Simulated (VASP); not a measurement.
## MnB2: single point with PBE

Crystal: MnB2.

```
Mn B
1.0
     3.00700    0.00000    0.00000
    -1.50350    2.60414    0.00000
     0.00000    0.00000    3.03700
Mn B
1 2
Direct
  0.99111 0.98611 0.00561
  0.68022 0.34675 0.50769
  0.32656 0.66540 0.50831
```

The cell isn't the ideal one: atoms moved at random, drawn with an rms of 0.05 Å.

* Program: VASP 6.6.1
* Task: single point
* Functional: PBE
* Potentials or basis: VASP PAW PBE potentials, release 64 (Mn_pv, B)
* Cutoff: 520 eV
* k mesh: 10 × 10 × 9
* Occupations: fermi-dirac, width 0.05 eV
* Spin: collinear spin, ferromagnetic start
* Starting moments: [4.0, 0.0, 0.0] μB
* Further INCAR settings: ALGO = Normal; EDIFF = 1e-07; NBANDS = 20

The pressure is -9.8 GPa and the largest force is 0.904 eV/Å. The band gap on the k mesh is none (metal or under the smearing width). The net moment is 1.92 μB per cell and the site moments are Mn +1.94; B -0.01 μB. The valence electrons inside the program's atomic spheres are Mn 11.82; B 1.98, 1.97.

Forces on the atoms (eV/Å):
```
Mn   0.031  0.341  0.048
B   -0.606 -0.670 -0.016
B    0.575  0.329 -0.033
```

Stress tensor (GPa, compression positive):
```
 -6.70   2.00   0.00
  2.00  -9.57   0.09
  0.00   0.09 -13.15
```

Levels at points of the mesh, in eV from the Fermi level:
Spin up:
| k point | band 8 | band 9 | band 10 | band 11 | band 12 | band 13 |
| --- | --- | --- | --- | --- | --- | --- |
| (0.00, 0.00, 0.00) | -2.52 | -1.38 | -1.34 | 1.17 | 1.70 | 4.43 |
| (0.50, 0.00, 0.00) | -3.83 | -1.67 | -1.18 | -0.79 | 3.23 | 5.01 |
| (0.00, 0.50, 0.00) | -4.17 | -1.63 | -1.19 | -0.80 | 3.84 | 4.83 |
| (0.50, 0.50, 0.00) | -3.90 | -1.64 | -1.19 | -0.79 | 3.72 | 4.85 |
Spin down:
| k point | band 7 | band 8 | band 9 | band 10 | band 11 | band 12 |
| --- | --- | --- | --- | --- | --- | --- |
| (0.00, 0.00, 0.00) | -2.56 | -2.31 | -0.07 | 0.00 | 2.45 | 2.78 |
| (0.50, 0.00, 0.00) | -3.30 | -2.58 | -0.40 | 0.89 | 1.48 | 3.16 |
| (0.00, 0.50, 0.00) | -3.53 | -2.69 | -0.33 | 0.93 | 1.47 | 3.76 |
| (0.50, 0.50, 0.00) | -3.48 | -2.62 | -0.36 | 0.92 | 1.48 | 3.64 |

Wall time 4 min on 1 thread of AMD EPYC 9R45 (Zen 5) (shared host), peak memory 0.37 GiB.

Caveat: a cell with one magnetic atom can't hold antiferromagnetic order, which such compounds often take.
